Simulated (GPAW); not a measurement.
The system is Ti3Sn.

```
Sn Ti
1.0
     4.15693    0.00000    0.00000
     0.00000    4.15693    0.00000
     0.00000    0.00000    4.15693
Sn Ti
1 3
Direct
  0.00000 0.00000 0.00000
  0.00000 0.50000 0.50000
  0.50000 0.00000 0.50000
  0.50000 0.50000 0.00000
```

Measurements of this composition are mostly on another form, of space group No. 194.

| Quantity | Value |
| --- | --- |
| Program | GPAW 26.7.0 |
| Task | relaxation of cell and atoms |
| Functional | PBEsol |
| Dispersion | D3(BJ) |
| Potentials or basis | PAW data sets generated in the run's folder for this functional |
| Cutoff | 600 eV |
| Basis | pw |
| k mesh | 7 × 7 × 7 |
| Occupations | fermi-dirac, width 0.05 eV |
| Spin | no spin polarisation |

At the start: pressure -9.3 GPa; volume 17.96 Å³/atom.

Where does the relaxation end?

Over 4 steps the energy falls by 36.8 meV/atom and the volume is 16.58 Å³/atom (-7.6 %); space group Pm-3m (No. 221, to 0.05 Å).

Step by step:
| step | energy change (eV) | largest force (eV/Å) | pressure (GPa) | volume (Å³) |
| --- | --- | --- | --- | --- |
| 1 | 0.0000 | 0.0000 | -9.34 | 71.83 |
| 2 | -0.0405 | 0.0000 | -8.21 | 71.03 |
| 3 | -0.1448 | 0.0000 | 0.79 | 65.94 |
| 4 | -0.1474 | 0.0000 | -0.05 | 66.34 |

Final structure:
```xyz
4
Lattice="4.0481 0.0000 0.0000 0.0000 4.0481 0.0000 0.0000 0.0000 4.0481" Properties=species:S:1:pos:R:3 pbc="T T T"
Sn    0.0000    0.0000    0.0000
Ti    0.0000    2.0241    2.0241
Ti    2.0241    0.0000    2.0241
Ti    2.0241    2.0241    0.0000
```

Caveat: the real-space grid changes only in steps as the cell moves; pairwise dispersion overbinds metals, which lowers pressure and volume.

The PBEsol+D3(BJ) cell relaxation behind this (4 atoms in its input) took 2.5 min of wall time on one thread of Arm Neoverse V1. The host was shared, so the time is rough.
